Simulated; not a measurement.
SiP₂O₇: a ladder of calculations

Cell of run 1: a computed structure from the Materials Project (it need not be an observed phase), atoms as given.

```
Si P O
1.0
     4.34516    0.00000    0.00000
     0.00000    7.23535    0.00000
    -1.50386    0.00000    6.17507
Si P O
2 4 14
Direct
  0.50000 0.00000 0.00000
  0.50000 0.50000 0.50000
  0.11248 0.11152 0.31668
  0.88752 0.61152 0.18332
  0.88752 0.88848 0.68332
  0.11248 0.38848 0.81668
  0.34982 0.98937 0.23685
  0.65018 0.48937 0.26315
  0.65018 0.01063 0.76315
  0.34982 0.51063 0.73685
  0.26365 0.29200 0.40849
  0.73635 0.79200 0.09151
  0.73635 0.70800 0.59151
  0.26365 0.20800 0.90849
  0.80965 0.14248 0.13964
  0.19035 0.64248 0.36036
  0.19035 0.85752 0.86036
  0.80965 0.35752 0.63964
  0.00000 0.00000 0.50000
  0.00000 0.50000 0.00000
```

Sites (sets of like atoms) are named by element and the number of their first atom in this list.

All runs are DFT with the program (plane waves and PAW, scalar-relativistic unless spin–orbit coupling is named, Γ-centred meshes, Fermi–Dirac smearing where given) in this cell.

Run 1: PBE, atoms as given; 420 eV, 5×3×4 k-points, smearing 0.02 eV.
Run 2: r2SCAN, atoms as given; 500 eV, 5×3×4 k-points, smearing 0.02 eV.
Run 3: PBE, atoms as given; 550 eV, 5×3×4 k-points, smearing 0.02 eV.

```csv
run,P V_zz (η),O7 V_zz (η),O11 V_zz (η),O15 V_zz (η),O19 V_zz (η)
1,4.78 (0.29),12.59 (0.43),14.07 (0.14),12.84 (0.33),17.12 (0.06)
2,?,?,?,?,?
3,4.78 (0.29),12.61 (0.43),14.09 (0.14),12.86 (0.33),17.16 (0.06)
```

V_zz in 10²¹ V/m²; 5 of the 6 sets of like atoms are followed.

Q: Estimate the row of run 2.

A: P: 4.98 (0.28); O7: 12.74 (0.44); O11: 14.23 (0.14); O15: 13.01 (0.33); O19: 17.40 (0.05). It lies nearest to run 3, from whose tensors on these sites it differs by 0.25 at most (largest principal value of the difference, on O19). Taken one at a time, the functional (r2SCAN with its higher cutoff) moves the tensors on these sites by up to 0.29 (largest principal value of the change, on O19), the cutoff by 0.04 (O19).

In run 2 the atoms aren't at the calculated equilibrium (largest force 0.40 eV/Å). The cell isn't the equilibrium one in run 2 (calculated pressure -7 GPa), and the entry's cell may itself be off.

Timing: 3 timed runs behind this (inputs of 20 atoms) took 28 to 56 s of wall time each, on one thread of Arm Neoverse V2. Launch command: `dft run input.yaml --threads 1 --pin off --max-ram 2560MiB --backend cpu --events-out ev --progress --plain --runs-dir out`. The hosts were shared, and the program was a development build.
